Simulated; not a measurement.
**BeCo (Pm-3m) under several functionals**

Plane-wave DFT with scalar-relativistic PAW potentials. The same structure was relaxed (cell and atoms, symmetry kept) in separate runs at each level. Spin is collinear.

How do the levels PBE, PBE+D3(BJ), PBEsol compare?

| level | cutoff (eV) | k mesh | V (Å³/atom) | a (Å) | B0 (GPa) | largest moment (μB) |
| --- | --- | --- | --- | --- | --- | --- |
| PBE+D3(BJ) | 420 | 16×16×16 | 8.378 | 2.559 | – | 0.40 |
| PBEsol | 420 | 16×16×16 | 8.447 | 2.566 | – | 0.41 |
| PBE | 420 | 16×16×16 | 8.715 | 2.593 | 199 | 0.43 |

The usual order of volumes, PBEsol < PBE, holds here (8.447, 8.715 Å³/atom). As a rule PBEsol, built on the gradient expansion of slowly varying densities, lies between LDA and PBE; PBE's stronger gradient term for exchange weakens bonds. Adding D3 to PBE changes the volume by -3.9 %; the term is attractive, so it pulls cells in. In metals the pairwise form ignores screening by the conduction electrons and often pulls in too far.

Timing: 9 of the runs behind this (inputs of 2 atoms) took 6.7 to 40 s of wall time each (median 7 s), on one thread of Arm Neoverse V1 or Arm Neoverse V2. The hosts were shared, and the program was a development build.
